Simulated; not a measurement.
Write an ASE script for the program that does the following.

| Quantity | Value |
| --- | --- |
| Task | electrostatic potential |
| Functional | revPBE |
| Potentials or basis | built-in PAW |
| Cutoff | 420 eV |
| Density cutoff | 1680 eV |
| k mesh | 8 × 8 × 8 |
| Occupations | methfessel-paxton, width 0.1 eV |
| Spin | spin-orbit coupling, no magnetisation |
| Driver | chain |

The structure of CdO (Monteponite) lies in POSCAR:

```
CdO
1.0
    0.0000000000      2.3495000000      2.3495000000
    2.3495000000      0.0000000000      2.3495000000
    2.3495000000      2.3495000000      0.0000000000
Cd O
1 1
Direct
    0.0357150000     -0.0411730000      0.0010990000
    0.5164720000      0.5000760000      0.4662140000
```

The cell isn't the ideal one: atoms moved at random, drawn with an rms of 0.1 Å.

One way to write it, as run:

run.py

```python
import json

import ase.io
import numpy as np

import dft as az

atoms = ase.io.read("POSCAR", format="vasp")

calculation = (
    az.Crystal.from_ase(atoms)
    .calculation()
    .kpoints(8, 8, 8)
    .functional("revpbe")
    .pseudopotentials(kind="paw_fr")
    .spin("noncollinear", soc=True)
    .occupations(method="methfessel_paxton", width=0.1)
    .density()
    .potential()
    .output_files(volumetric_format="npy")
    .electron_localization_function()
    .forces()
    .stress()
    .band_table(publish=True)
)
outcome = calculation.run(threads=2, events_out="events.jsonl")

report = outcome.report
for line in open("events.jsonl"):
    event = json.loads(line)
    if event["event"] == "scf_iter":
        d = event["data"]
        print(f"SCF {d['iter']:3d}  HF = {d['harris_foulkes_ev']:.6f} eV  dr2 = {d['dr2_ev']:.2e} eV")
    elif event["event"] in ("relax_step", "md_step"):
        d = event["data"]
        print(f"{event['event']} {d['step']:3d}  E = {d['lagrangian_ev']:.6f} eV")
np.set_printoptions(precision=5, suppress=True, linewidth=110)
print("converged:", report["converged"], "after", report["n_iterations"], "iterations")
print(f"free energy {report['free_energy_ev']:.6f} eV, Fermi level {report['fermi_energy_ev']:.4f} eV")
for key in ("band_edges_ev", "magnetization_mub", "site_moments_mub", "site_moments_nc_mub", "forces_ev_ang",
                "stress_gpa", "kpoints_frac", "eigenvalues_ev"):
    if report.get(key) is not None:
        print(key, np.array(report[key]), sep="\n")
```

Potentials or basis: built-in PAW.

Launch:

```sh
$ python run.py
```

Results of the run:

```
Pressure               : 10.5 GPa
Largest force          : 0.557 eV/Å
Band gap on the k mesh : none (metal or under the smearing width)
```

Caveat: the potentials were made for another functional, which shifts forces and pressure; the pressure holds a Pulay correction of +0.5 GPa for the finite cutoff.

It took 28 s on 2 threads of Arm Neoverse V2 (shared host), peak memory 0.77 GiB.
